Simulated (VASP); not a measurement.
**PtSeS: equation of state with PBE**

PtSeS:

```
CELL_PARAMETERS angstrom
3.68248 0.00000 0.00000
-1.84124 3.18912 0.00000
0.00000 0.00000 5.42638
ATOMIC_POSITIONS crystal
Pt 0.33333 0.66667 0.00807
Se 0.00000 0.00000 0.76167
S 0.66667 0.33333 0.23026
```

The cell comes from a database or a generator and needn't be the stable form of this composition.

* Program: VASP 6.6.1
* Task: equation of state
* Functional: PBE
* Potentials or basis: VASP PAW PBE potentials, release 64 (Pt, Se, S)
* Cutoff: 520 eV
* k mesh: 8 × 8 × 5
* Occupations: fermi-dirac, width 0.05 eV
* Spin: no spin polarisation

* Equilibrium volume: 21.11 Å³/atom
* Bulk modulus at fixed shape and positions: 115 GPa
* Pressure derivative of the bulk modulus: 4.9

Energy against volume, from the lowest point:
```tsv
volume (Å³/atom)	energy (meV/atom)
19.968	24.34
20.393	9.03
20.817	1.19
21.242	0.00
21.667	4.71
22.092	14.65
22.517	29.23
```

All runs of the series together: 2.3 min on 1 thread of Intel(R) Xeon(R) 6975P-C (Granite Rapids), with other jobs on the host.

Caveat: the cell was scaled at fixed shape and fractional positions, which overstates the stiffness of a crystal with free parameters, most of all of layers and chains; this functional lacks dispersion, which binds the layers, so the pressure and a relaxed spacing across them are unreliable. Spin-orbit coupling is left out, which matters for the levels of Pt.
